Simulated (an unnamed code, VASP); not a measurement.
# MgSi: VASP beside the unnamed code

```
Si Mg
1.0
     2.90839    0.00000    0.00000
     0.00000    2.90839    0.00000
     0.00000    0.00000    4.10343
Si Mg
1 1
Cartesian
  1.4542 1.4542 2.0517
  0.0000 0.0000 0.0000
```

The cell comes from a database or a generator and needn't be the stable form of this composition.

Alike in both runs: task single point; functional HSE(alpha, omega); k mesh 5 × 5 × 4; occupations fermi-dirac, width 0.05 eV; no spin polarisation.

```csv
,VASP,unnamed code
version,VASP 6.6.1,unnamed code
potentials or method,"VASP PAW PBE potentials, release 64 (Si, Mg)",unnamed-code PAW
plane-wave cutoff (eV),520,420
valence electrons in the cell,6,14
```

The unnamed code gave:

```
gap on the k mesh at the Fermi level (eV)       : none
pressure (GPa)                                  : -0.7
largest component of the traceless stress (GPa) : 3.36
```

Task: What did VASP give for the same quantities?

Result: gap on the k mesh at the Fermi level (eV): none; pressure (GPa): -1.0; largest component of the traceless stress (GPa): 3.44.

A gap of «none» marks a metal or a gap that the smearing closes. The two sets of potentials don't hold the same shells in valence.

Caveats: the k mesh is coarse (spacing up to 0.43 Å⁻¹), so the values aren't converged, least of all with exact exchange; the PAW data sets were made with another functional, which shifts forces and pressure a little (VASP); the PAW data sets come from PBE, with cores solved anew for the run's functional, which leaves a small shift of forces and pressure (unnamed code); the thresholds are loose for stress (unnamed code).

Time and hardware:

|  | VASP | unnamed code |
| --- | --- | --- |
| wall time | not given | 9.2 s |
| run on | 1 core | 2 threads |
| processor | AMD EPYC 7R43 (Zen 3) | AMD EPYC 7R13 (Zen 3) |
| GPUs | none | 1 NVIDIA H100 GPU |
| launch command | `mpirun -np 1 vasp_std > vasp.out` | not recorded |

Each time is that of a single run on a shared host, so it is rough. A time includes anything else that the run computed. The unnamed code was a development build.
